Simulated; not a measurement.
# EuIn2Au: one geometry, two states

An SCF can end in more than one state. Here EuIn2Au, a database structure at a slightly changed volume, is run from each state found earlier: which lies lowest, and what else changes?

Program: an electronic-structure code. Level of theory: DFT, PBE, plane waves, PAW. These are calculated values, not measurements.

### 1 Geometry

It takes space group Cmcm (No. 63, orthorhombic). The conventional cell has a = 4.751 Å, b = 11.220 Å, c = 7.648 Å, α = 90.00°, β = 90.00°, γ = 90.00°. In (site symmetry m) has 3 Au at 2.88 to 2.94 Å and 2 In at 3.02 to 3.16 Å as nearest neighbours. Around Au (site symmetry m2m) lie 6 In at 2.88 to 2.94 Å and 1 Eu at 3.21 Å. Around Eu (site symmetry m2m) lie 3 Au at 3.21 to 3.37 Å and 10 In at 3.38 to 3.69 Å.

Structure file:

```
CELL_PARAMETERS angstrom
2.37545 5.61005 0.00000
2.37545 -5.61005 0.00000
0.00000 0.00000 -7.64753
ATOMIC_POSITIONS crystal
In 0.36364 0.63636 0.94763
In 0.63636 0.36364 0.44763
In 0.63636 0.36364 0.05237
In 0.36364 0.63636 0.55237
Au 0.78946 0.21054 0.75000
Au 0.21054 0.78946 0.25000
Eu 0.07593 0.92407 0.75000
Eu 0.92407 0.07593 0.25000
```

The states: A, Eu7 up, Eu8 down (collinear spin); B, Eu7 up, Eu8 up (collinear spin). Each run reads its own saved solution as saved_state.

### 2 State A: the run

Input file input.yaml:

```yaml
crystal:
  lattice:
    - [2.37545407, 5.61005014, 0.0]
    - [2.37545407, -5.61005014, 0.0]
    - [0.0, 0.0, -7.64753103]
  atoms:
    - { symbol: In, position: [0.36364, 0.63636, 0.94763] }
    - { symbol: In, position: [0.63636, 0.36364, 0.44763] }
    - { symbol: In, position: [0.63636, 0.36364, 0.05237] }
    - { symbol: In, position: [0.36364, 0.63636, 0.55237] }
    - { symbol: Au, position: [0.78946, 0.21054, 0.75] }
    - { symbol: Au, position: [0.21054, 0.78946, 0.25] }
    - { symbol: Eu, position: [0.07593, 0.92407, 0.75], spin: 7.0 }
    - { symbol: Eu, position: [0.92407, 0.07593, 0.25], spin: -7.0 }
kpoints:
  mp_grid: { grid: [5, 5, 3], shift: [0, 0, 0] }
magnetization:
  spin_polarized: true
scf:
  occupations: { method: fermi_dirac }
  lower_state_search: "off"
  max_iter: 200
hamiltonian:
  pseudopotentials: { kind: paw }
  xc: pbe
basis:
  ecutwfc: 420
  fft_grid_basis: typed
output:
  forces: true
  stress: true
  eigenvalues: true
  bader: true
  populations: true
  elf: true
  write_potential: true
  volumetric_format: npy
  dos:
    e_range: [-12, 8]
    de: 0.05
    projected: { site_lists: { Au: [Au], Eu: [Eu], In: [In] } }
checkpoint:
  read: saved_state
```

### 4 Run from state B

input.yaml, as its differences from that of step 2:

```diff
@@ -12,6 +12,20 @@
     - { symbol: Au, position: [0.21054, 0.78946, 0.25] }
-    - { symbol: Eu, position: [0.07593, 0.92407, 0.75], spin: 7.0 }
-    - { symbol: Eu, position: [0.92407, 0.07593, 0.25], spin: -7.0 }
+    - { symbol: Eu, position: [0.07593, 0.92407, 0.75] }
+    - { symbol: Eu, position: [0.92407, 0.07593, 0.25] }
 kpoints:
   mp_grid: { grid: [5, 5, 3], shift: [0, 0, 0] }
+  band_path:
+    path:
+      - [0.0, 0.0, 0.0]
+      - [0.5, -0.5, 0.0]
+      - [0.70517712, -0.29482288, 0.0]
+      - [0.29482288, 0.29482288, 0.0]
+      - [0.0, 0.0, 0.0]
+      - [0.0, 0.0, -0.5]
+      - [0.29482288, 0.29482288, -0.5]
+      - [0.70517712, -0.29482288, -0.5]
+      - [0.5, -0.5, -0.5]
+      - [0.5, -0.5, 0.0]
+      - [0.0, 0.0, 0.0]
+    npoints: 6
 magnetization:
```

(Steps that only read results are left out.)

Q: Predict the outcome of this session. Wanted: for each run, free energy; largest site moment; size of the net moment; gap; pressure; largest force.

The runs gave:

```tsv
state	free energy (meV/atom)	largest site moment (μB)	size of the net moment (μB/cell)	gap (eV)	pressure (GPa)	largest force (eV/Å)	SCF cycles
A	2.0	6.77	0.00	metal	-0.5	0.16	14
B	0.0	6.78	14.02	metal	-0.5	0.15	10
```

State B lies lowest, 2.0 meV per atom under state A. Every run converged, so convergence alone does not show that a state is the lowest.

Caveats: an open f shell without a U or exact exchange, whose levels then sit too near the Fermi level.

Timing: of two timed runs behind this (inputs of 8 atoms), the shorter took 3.1 min of wall time and the longer 3.9 min, on one thread (processor not recorded). The program was a development build.
